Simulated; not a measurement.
**BaF2: a tetragonal deformation path**

An exercise on one series of results from a longer session: the logs are not shown, and one member is left open.

Method: DFT PBE, scalar-relativistic, plane waves, PAW.

### Starting point

Symmetry: Fm-3m, No. 225, cubic system. Conventional cell: a = 6.200 Å, b = 6.200 Å, c = 6.200 Å, α = 90.00°, β = 90.00°, γ = 90.00°. Ba (site symmetry m-3m) has 8 F at 2.68 Å in its first shell of neighbours. F (site symmetry -43m) has 4 Ba at 2.68 Å in its first shell of neighbours.

As a file:

```cif
data_structure
_symmetry_space_group_name_H-M 'P 1'
_symmetry_Int_Tables_number 1
_cell_length_a 4.3841
_cell_length_b 4.3841
_cell_length_c 4.3841
_cell_angle_alpha 60.000
_cell_angle_beta 60.000
_cell_angle_gamma 60.000
_cell_volume 59.58
loop_
_atom_site_label
_atom_site_type_symbol
_atom_site_fract_x
_atom_site_fract_y
_atom_site_fract_z
_atom_site_occupancy
Ba1 Ba 0.00000 0.00000 0.00000 1
F1 F 0.25000 0.25000 0.25000 1
F2 F 0.75000 0.75000 0.75000 1
```

No relaxation comes first: the listed cell is the starting point.

### The reference cell

Reference values: F = -7572.4043 eV; pressure 1.27 GPa; largest force 0.000 eV/Å; gap on the mesh 6.83 eV. It was computed beforehand with the settings of the runs below.

Set-up of the first run:

At fixed volume and fractional coordinates, lengths along (0.000, 0.000, 1.000) are scaled against those across it; ρ is that ratio over its starting value.

File input.yaml:

```yaml
crystal:
  lattice:
    - [0.0, 3.479863648, 2.4602635992]
    - [3.479863648, 0.0, 2.4602635992]
    - [3.479863648, 3.479863648, 0.0]
  atoms:
    - { symbol: Ba, position: [0.0, 0.0, 0.0] }
    - { symbol: F, position: [0.25, 0.25, 0.25] }
    - { symbol: F, position: [0.75, 0.75, 0.75] }
basis:
  ecutwfc: 420
kpoints:
  mp_grid: { grid: [8, 8, 8] }
hamiltonian:
  xc: pbe
scf:
  occupations: { method: gaussian, width: 0.05 }
output:
  forces: true
  stress: true
  eigenvalues: true
```

Launch:

```sh
$ dft run input.yaml --threads 1 --pin off --max-ram 2560MiB --backend cpu --events-out ev --progress --plain --runs-dir out
```

Steps of the session up to this table: Point ρ = 0.707; ρ = 1.414; ρ = 0.850; At ρ = 1.200; At ρ = 0.780; ρ = 1.300; ρ = 0.920; Point ρ = 1.100; Point ρ = 0.650; At ρ = 1.500; Point ρ = 0.960; Point ρ = 1.050.

One of the session's tables, all rows but one given; the rest of the session is left out.

```
    ρ  ΔE (meV/atom)  pressure (GPa)  gap on the mesh (eV)
0.650          446.4             0.1                  3.38
0.707          269.1             0.0                  4.44
0.780          130.0             0.3                  5.46
0.850           53.9             0.8                  6.17
0.920           14.1             1.1                  6.62
0.960              ?               ?                     ?
1.000            0.0             1.3                  6.83
1.050            5.0             1.2                  6.77
1.100           19.5             1.0                  6.61
1.200           76.0             0.4                  6.10
1.300          168.7            -0.4                  5.37
1.414          319.5            -1.5                  4.40
1.500          465.2            -2.2                  3.63
```

**Question.** Estimate the row for ρ = 0.960.

Worked estimate for «ΔE (meV/atom)». A straight line through the neighbours (0.920, 14.1) and (1.000, 0.0) gives 14.1 + (0.0 − 14.1) × (0.960 − 0.920) / (1.000 − 0.920) = 7.1; a parabola fitted to 4 rows on both sides gives 3.1.

The run gave: ΔE (meV/atom): 3.4; pressure (GPa): 1.2; gap on the mesh (eV): 6.77. In «ΔE (meV/atom)» the line misses by +3.7 and the parabola by -0.3.

Cost: 13 of the runs behind this (PBE single point; inputs of 3 atoms) needed 1.5 to 3.6 s of wall time each (median 2.8 s), on one thread of Arm Neoverse V2. The hosts were shared, so the times are rough. The program was a development build.
